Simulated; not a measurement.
# Ti3Sn (P4/mmm): a series of runs

The runs below take Ti3Sn through band structure, with PBEsol.

Program: an electronic-structure code. These are calculated values, not measurements. Logs are shortened: lines on timing, memory, paths and dates and some standing lists are left out, and cuts for length are marked.

### 1 Starting point

The structure is tetragonal, space group P4/mmm (No. 123). The conventional cell has a = 4.157 Å, b = 4.157 Å, c = 3.991 Å, α = 90.00°, β = 90.00°, γ = 90.00°. Sn (site symmetry 4/mmm) is surrounded by 12 Ti at 2.88 to 2.94 Å. Ti (site symmetry mmm) has 4 Sn at 2.88 Å and 8 Ti at 2.88 to 2.94 Å as nearest neighbours. Ti (site symmetry 4/mmm) is surrounded by 8 Ti at 2.88 Å and 4 Sn at 2.94 Å.

Measurements of this composition are mostly on another form, of space group No. 194.

### 2 Band structure, PBEsol, 17.24 Å³/atom

Contents of input.yaml:

```yaml
crystal:
  lattice:
    - [4.15692889, 0.0, 0.0]
    - [0.0, 4.15692889, 0.0]
    - [0.0, 0.0, 3.9906517344]
  atoms:
    - { symbol: Sn, position: [0.0, 0.0, 0.0] }
    - { symbol: Ti, position: [0.0, 0.5, 0.5] }
    - { symbol: Ti, position: [0.5, 0.0, 0.5] }
    - { symbol: Ti, position: [0.5, 0.5, 0.0] }
hamiltonian:
  xc: pbesol
  pseudopotentials: { kind: paw }
kpoints:
  mp_grid: { grid: [6, 6, 6] }
  band_path:
    path:
      - [[0.0, 0.0, 0.0], [0.0, 0.5, 0.0], [0.5, 0.5, 0.0], [0.0, 0.0, 0.0], [0.0, 0.0, 0.5], [0.0, 0.5, 0.5], [0.5, 0.5, 0.5], [0.0, 0.0, 0.5]]
      - [[0.0, 0.5, 0.0], [0.0, 0.5, 0.5]]
      - [[0.5, 0.5, 0.0], [0.5, 0.5, 0.5]]
    npoints: 14
scf:
  occupations: { method: fermi_dirac, width: 0.05 }
  n_extra_bands: 10
output:
  forces: true
  stress: true
  eigenvalues: true
  fatbands: true
  write_density: true
  write_potential: true
  elf: true
  volumetric_format: npy
```

Potentials or basis: built-in PAW.

Launch:

```
> dft run input.yaml --threads 2 --pin off --max-ram 5632MiB --backend cpu --events-out ev --progress --plain --runs-dir out
```

The log of the run:

```text
Warning: RAYON_NUM_THREADS=2 ignored (pool sized by the plan → 2); use --threads N
scf.n_extra_bands = 10 over 25 filled bands (N_el = 50.0): the run solves 35 bands
Engine: dft, x86_64-unknown-linux-gnu
Pseudopotentials: kind: paw
Pseudopotential: Sn, paw, valence charge 14, recommended cutoff 420 eV (normal), Sn.paw
Pseudopotential: Ti, paw, valence charge 12, recommended cutoff 420 eV (normal), Ti.paw
Functional definition: PBEsol
  exchange = pbesol_x
  correlation = pbesol_c
Crystal: 4 atoms, lattice volume = 68.959 Å³
Basis set: ecut = 420 eV, 1341 PW (Γ), exchange–correlation on 60×60×54 points (8 copies of the dense FFT grid, shifted against one another)
Bands: 35, of which v1, the nominal top of the filled ones, is band 25 counted from 1 (24 counted from 0)
Symmetry: 16 space group operations
Space group: P4/mmm (ITA 123), of the structure as read, at distance tolerance 4.1e-5 Å
k-points: 40 of 216
Non-local potential: Sn, projectors of the file, l = 0: 2, l = 1: 2, l = 2: 2, l = 3: 2
Non-local potential: Ti, projectors of the file, l = 0: 3, l = 1: 2, l = 2: 3, l = 3: 1
PAW form: soft (Blöchl's): semilocal exchange-correlation on the pseudo side does not see the compensation charge
PAW frozen core: Sn, regenerated for the run's functional, and the local potential with it (the file was generated under x = pbe(κ = 0.804, μ = 0.2195149727645171), c = pbe(β = 0.06672455060314922))
PAW frozen core: Ti, regenerated for the run's functional, and the local potential with it (the file was generated under x = pbe(κ = 0.804, μ = 0.2195149727645171), c = pbe(β = 0.06672455060314922))
PAW one-centre angular grid: Sn, 590 points (default); XC on 64 Gauss nodes
PAW one-centre angular grid: Ti, 590 points (default); XC on 64 Gauss nodes
Initial density: superposition of atomic densities (neutral atoms: chi_scale 0, normalization atom), corrected by the library's trained network
Initial wavefunctions: pseudopotential atomic-orbital guess
Functional: x = pbesol(κ = 0.804, μ = 0.12345679012345678), c = pbesol(β = 0.046)
SCF iter   1: F=—  HF=-13372.751766 eV  |F-HF|=—  |Δ(HF+E_count)|=         —  Δρ=9.06e-3  dr2=6.18e-2  ethr=1.77e-3  ⟨swp⟩=5.6  Hψ=5791  notcnv=0  defer=7
preconditioner: auto → Kerker (q_TF=auto, 2.586 Å⁻¹)  [metal: Δε(μ)=0.026 eV  Ē_g=11.720 eV  σ=0.050 eV  W_gap=0.13  n_scr=18 (ndim 8)  ℏωp=22.8 eV  f_vac=0.000  D(μ)=5.46/eV (n_scr^D=72)]
SCF iter   2: F=—  HF=-13372.737992 eV  |F-HF|=—  |Δ(HF+E_count)|=   1.38e-2  Δρ=3.71e-3  dr2=1.28e-2  ethr=1.24e-4  ⟨swp⟩=2.0  Hψ=2102  notcnv=0  defer=70
SCF iter   3: F=—  HF=-13372.734903 eV  |F-HF|=—  |Δ(HF+E_count)|=   3.09e-3  Δρ=6.63e-4  dr2=6.77e-4  ethr=2.57e-5  ⟨swp⟩=2.0  Hψ=1937  notcnv=0  defer=70
SCF iter   4: F=—  HF=-13372.734752 eV  |F-HF|=—  |Δ(HF+E_count)|=   1.50e-4  Δρ=1.49e-4  dr2=2.71e-5  ethr=1.35e-6  ⟨swp⟩=2.0  Hψ=1654  notcnv=0  defer=70
SCF iter   5: F=—  HF=-13372.734634 eV  |F-HF|=—  |Δ(HF+E_count)|=   1.18e-4  Δρ=2.01e-5  dr2=4.39e-7  ethr=5.42e-8  ⟨swp⟩=2.0  Hψ=1639  notcnv=0  defer=70
SCF iter   6: F=-13372.734634 eV  HF=-13372.734634 eV  |F-HF|=7.87e-9  |Δ(HF+E_count)|=   1.76e-8  Δρ=4.83e-6  dr2=1.21e-8  ethr=2.00e-10  ⟨swp⟩=12.2  Hψ=8214  notcnv=0
SCF 1 converged in 6 iterations: F = -13372.734634 eV  dr2 = 1.21e-8
NSCF: frozen V_eff on 129 k-points
SCF converged after 6 iterations
Free energy (F): -13372.734634 eV
Harris-Foulkes:  -13372.734634 eV  (|F-HF|=7.87e-9)
Internal energy: -13372.688732 eV  (E = F + TS)
E sigma→0 (E₀):  -13372.711683 eV
Entropy (-TS):   -0.045903 eV (-11.476 meV/atom)
Fermi energy:    14.588360 eV
--- Per-component energies (eV) ---
  E_band       = -450.045897
  E_kinetic    = 1011.656174
  E_local      = -2943.626369  (includes V_loc(G=0)·N_el)
  E_nonlocal   = 0.187874
  E_hartree    = 1409.935171
  E_xc         = -671.653413
  E_vxc        = -464.882484  (∫ρ·V_xc dr)
  E_paw        = -7137.000231  (= ΣΔE_a)
  E_vpaw       = -873.254510  (= ΣTr[D̂ρ^β])
  E_aug_tail   = 0.000345  (compensation charges beyond the density's cutoff)
  E_ewald      = -5042.891275
  E_core_change = 0.702993  (= ΣΔE_core)
  E_smearing   = -0.045903  (= −TS)
  E_closure    = -0.000000  (closes the sum)
  Σ components = -13372.734634   (vs F -13372.734634, Δ=0.00e0)
--- Forces (eV/Å), atoms counted from 1 ---
  atom   1  Sn     0.00000000    -0.00000000     0.00000000
  atom   2  Ti     0.00000000     0.00000000     0.00000000
  atom   3  Ti     0.00000000     0.00000000     0.00000000
  atom   4  Ti     0.00000000     0.00000000     0.00000000
  max |Σ_I F_I| component: 2.82e-29 eV/Å
--- Stress (GPa, compression-positive) ---
        0.869690       0.000000       0.000000
        0.000000       0.869690       0.000000
        0.000000       0.000000       1.361146
  P = ⅓ Tr σ = 1.0335 GPa (10.335 kbar)
--- Band table (eV; the first three rows and the last of 40) ---
  k-point 0: bands = ["-41.8513", "-41.7390", "-41.6995", "-18.4172", "-18.4072", "-18.4072", "-18.2170", "-18.1831", "-18.1831", "-17.8649", "-17.8649", "-17.8537", "-6.3564", "-6.3526", "-6.3526", "-6.3393", "-6.3277", "4.8021", "11.4802", "12.6897", "12.7890", "13.3836", "13.4662", "13.4662", "14.0621", "14.0621", "14.6600", "16.1584", "16.1584", "16.3377", "17.3695", "17.6186", "17.9737", "18.3411", "18.5412"]
  k-point 1: bands = ["-41.8437", "-41.7388", "-41.7070", "-18.3971", "-18.3890", "-18.3890", "-18.2213", "-18.1864", "-18.1864", "-17.8837", "-17.8810", "-17.8810", "-6.3493", "-6.3493", "-6.3461", "-6.3356", "-6.3272", "5.0634", "11.4713", "12.1172", "12.9497", "13.0565", "13.0565", "13.4864", "14.3153", "14.3153", "14.7786", "16.1538", "16.4980", "16.4980", "17.3674", "17.4115", "17.7469", "18.3397", "18.3397"]
  k-point 2: bands = ["-41.8251", "-41.7385", "-41.7251", "-18.3477", "-18.3459", "-18.3459", "-18.2300", "-18.1972", "-18.1972", "-17.9528", "-17.9162", "-17.9162", "-6.3427", "-6.3427", "-6.3283", "-6.3263", "-6.3254", "5.7523", "10.0828", "12.3830", "12.5633", "12.5633", "13.6157", "13.7404", "14.6933", "14.6933", "15.1672", "15.7431", "16.4816", "16.4816", "16.8446", "17.0124", "17.4608", "18.3446", "18.8520"]
  k-point 39: bands = ["-41.7749", "-41.7749", "-41.7366", "-18.4643", "-18.4643", "-18.4408", "-18.4108", "-18.0669", "-18.0164", "-18.0164", "-17.8282", "-17.7676", "-6.3632", "-6.3632", "-6.3361", "-6.3027", "-6.3000", "6.8669", "11.9570", "12.1167", "12.1167", "12.5842", "12.5842", "12.6076", "14.9562", "15.1974", "15.1974", "15.3006", "16.2609", "16.2609", "16.3044", "16.5140", "16.7502", "17.9173", "18.0722"]
```

Run time: 5.2 s. Hardware: 2 threads of Intel Xeon Platinum 8488C (Sapphire Rapids), shared host; peak memory 0.52 GiB.

Results:

```yaml
Free_energy: -13372.7346 eV
Pressure: 1.0 GPa
Band_gap_on_the_k_mesh: none (metal or under the smearing width)
```

Caveat: spin-orbit coupling is left out, which moves the levels of the heavy elements; the PAW data sets come from PBE, with cores solved anew for the run's functional, which leaves a small shift of forces and pressure.

### 3 Band structure, PBEsol, 17.60 Å³/atom

Changes to input.yaml since step 2:

```diff
@@ -4,3 +4,3 @@
     - [0.0, 4.15692889, 0.0]
-    - [0.0, 0.0, 3.9906517344]
+    - [0.0, 0.0, 4.0737903122]
   atoms:
@@ -28,6 +28,2 @@
   eigenvalues: true
-  fatbands: true
-  write_density: true
-  write_potential: true
-  elf: true
-  volumetric_format: npy
+  fatbands: false
```

Potentials or basis: built-in PAW.

Launch:

```
> dft run input.yaml --threads 2 --pin off --max-ram 5632MiB --backend cpu --events-out ev --progress --plain --runs-dir out
```

Run time: 3.8 s. Hardware: 2 threads of Intel Xeon Platinum 8488C (Sapphire Rapids), shared host; peak memory 0.49 GiB.

The run converged. Its results:

```yaml
Free_energy: -13372.7359 eV
Pressure: -1.4 GPa
Band_gap_on_the_k_mesh: none (metal or under the smearing width)
```

Caveat: spin-orbit coupling is left out, which moves the levels of the heavy elements; the PAW data sets come from PBE, with cores solved anew for the run's functional, which leaves a small shift of forces and pressure.
